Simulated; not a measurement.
An input and the part of its output that reports the observables at the nuclei.

The cell is a Materials Project structure (computed, not necessarily an observed phase).

```yaml
crystal:
  lattice:
    - [7.72728798, 0.0, 0.0]
    - [0.0, 5.78022727, 0.0]
    - [0.0, 0.0, 10.18788112]
  atoms:
    - { symbol: K, position: [0.65931074, 0.25, 0.09156507] }
    - { symbol: K, position: [0.15931074, 0.25, 0.40843493] }
    - { symbol: K, position: [0.34068926, 0.75, 0.90843493] }
    - { symbol: K, position: [0.84068926, 0.75, 0.59156507] }
    - { symbol: K, position: [0.98637262, 0.25, 0.81266899] }
    - { symbol: K, position: [0.48637262, 0.25, 0.68733101] }
    - { symbol: K, position: [0.01362738, 0.75, 0.18733101] }
    - { symbol: K, position: [0.51362738, 0.75, 0.31266899] }
    - { symbol: Zn, position: [0.7356495, 0.25, 0.41821345] }
    - { symbol: Zn, position: [0.2356495, 0.25, 0.08178655] }
    - { symbol: Zn, position: [0.2643505, 0.75, 0.58178655] }
    - { symbol: Zn, position: [0.7643505, 0.75, 0.91821345] }
    - { symbol: H, position: [0.81250375, 0.48203755, 0.34569719] }
    - { symbol: H, position: [0.31250375, 0.01796245, 0.15430281] }
    - { symbol: H, position: [0.18749625, 0.98203755, 0.65430281] }
    - { symbol: H, position: [0.68749625, 0.51796245, 0.84569719] }
    - { symbol: H, position: [0.18749625, 0.51796245, 0.65430281] }
    - { symbol: H, position: [0.68749625, 0.98203755, 0.84569719] }
    - { symbol: H, position: [0.81250375, 0.01796245, 0.34569719] }
    - { symbol: H, position: [0.31250375, 0.48203755, 0.15430281] }
    - { symbol: H, position: [0.52417287, 0.25, 0.41230806] }
    - { symbol: H, position: [0.02417287, 0.25, 0.08769194] }
    - { symbol: H, position: [0.47582713, 0.75, 0.58769194] }
    - { symbol: H, position: [0.97582713, 0.75, 0.91230806] }
    - { symbol: H, position: [0.30772847, 0.25, 0.92905895] }
    - { symbol: H, position: [0.80772847, 0.25, 0.57094105] }
    - { symbol: H, position: [0.69227153, 0.75, 0.07094105] }
    - { symbol: H, position: [0.19227153, 0.75, 0.42905895] }
kpoints:
  mp_grid: { grid: [4, 5, 3] }
scf:
  occupations: { method: fermi_dirac, width: 0.02 }
hamiltonian:
  xc: r2scan
  pseudopotentials: { kind: paw }
output:
  forces: true
  stress: true
  populations: true
  efg:
    quadrupole_moments_barn: { K: 0.0603, Zn: 0.122, H: 0.00285783 }
    contact_densities: true
```

```sh
dft run input.yaml --threads 1 --pin off --max-ram 2560MiB --backend cpu --events-out ev --progress --plain --runs-dir out
```

Of the output, the block on the nuclei alone is shown; the set-up, the SCF iterations, energies, forces and stress are cut. One atom of each set with nearly equal values is shown.

```
--- PAW observables at the nuclei: V_zz in 10²¹ V/m², potentials from the cell's mean, atoms counted from 1 ---
  atom   1  K  V_zz =    +0.512023   η = 0.1623   by run symmetry: allowed   C_q = +0.7466 MHz
            electrostatic potential = -2061.578313 V   contact ρ = 34723.224392 e/Å³
  atom   5  K  V_zz =    -0.556663   η = 0.8877   by run symmetry: allowed   C_q = -0.8116 MHz
            electrostatic potential = -2061.930182 V   contact ρ = 34723.497775 e/Å³
  atom   9  Zn V_zz =    +0.999734   η = 0.5836   by run symmetry: allowed   C_q = +2.9492 MHz
            electrostatic potential = -3938.632332 V   contact ρ = 166459.985760 e/Å³
  atom  13  H  V_zz =    +0.732278   η = 0.0496   by run symmetry: allowed   C_q = +0.0506 MHz
            electrostatic potential = -39.657371 V   contact ρ = 2.776153 e/Å³
  atom  21  H  V_zz =    +0.763945   η = 0.0365   by run symmetry: allowed   C_q = +0.0528 MHz
            electrostatic potential = -39.643597 V   contact ρ = 2.756860 e/Å³
  atom  25  H  V_zz =    +0.688576   η = 0.0058   by run symmetry: allowed   C_q = +0.0476 MHz
            electrostatic potential = -39.610861 V   contact ρ = 2.772292 e/Å³
```

The run took 46 s of wall time (46 s of CPU time) and 1.9 GiB at its peak, on 1 thread of AMD EPYC 9R45 96-Core Processor (Zen 5) (x86_64; 32 cores open to the job, memory cap 2.5 GiB, no GPU), a shared host with a load of 0.4 a core.

With these PAW files V_zz is typically within 2 to 3 % of all-electron values, but misses above 10 % occur on Zn.
